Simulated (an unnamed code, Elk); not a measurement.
# Convergence of Sb

```
Sb
1.0
     2.15060    1.24165    3.74400
    -2.15060    1.24165    3.74400
     0.00000   -2.48330    3.74400
Sb
2
Cartesian
  0.0000 0.0000 2.6242
  0.0000 0.0000 8.6078
```

Atom numbers follow the list: Sb1, Sb2.

The structure is an experimental refinement, used without relaxation.

Spin–orbit coupling is left out, though it moves levels of the heavy atoms by tenths of an eV or more.

Sphere radii of the base run: Sb 2.53 bohr.

Level of theory: Elk 11.2.3 with local patches, DFT, PBE, all-electron APW+lo, Dirac cores, scalar-relativistic bands.

Settings: a Γ-centred 8×8×8 k mesh, Fermi–Dirac smearing of 0.0272 eV, R·Kmax = 8 on the mean sphere radius, lmax = 10, no spin polarisation; the unnamed code's LAPW agrees with Elk's plain run of this crystal in finding no gap (where the two part, Elk's levels and gaps are left out). One setting is then changed at a time.

```json
{"k mesh": "8×8×8 (base)", "free energy less the base's (meV/atom)": "0.0", "charge in the sphere of Sb1 (e)": "48.792", "loops": "17", "basis size at Γ": "241"}
{"k mesh": "2×2×2", "free energy less the base's (meV/atom)": "987", "charge in the sphere of Sb1 (e)": "48.842", "loops": "16", "basis size at Γ": "241"}
{"k mesh": "4×4×4", "free energy less the base's (meV/atom)": "-19.0", "charge in the sphere of Sb1 (e)": "48.792", "loops": "17", "basis size at Γ": "241"}
{"k mesh": "6×6×6", "free energy less the base's (meV/atom)": "-5.4", "charge in the sphere of Sb1 (e)": "48.792", "loops": "17", "basis size at Γ": "241"}
{"k mesh": "11×11×11", "free energy less the base's (meV/atom)": "2.7", "charge in the sphere of Sb1 (e)": "48.793", "loops": "17", "basis size at Γ": "241"}
```

Wall times with 2 atoms in the input: unnamed code, 35 s, on one thread of Intel Xeon 6975P-C (Granite Rapids), where recorded. Some hosts were shared with other jobs. The unnamed code was a development build.
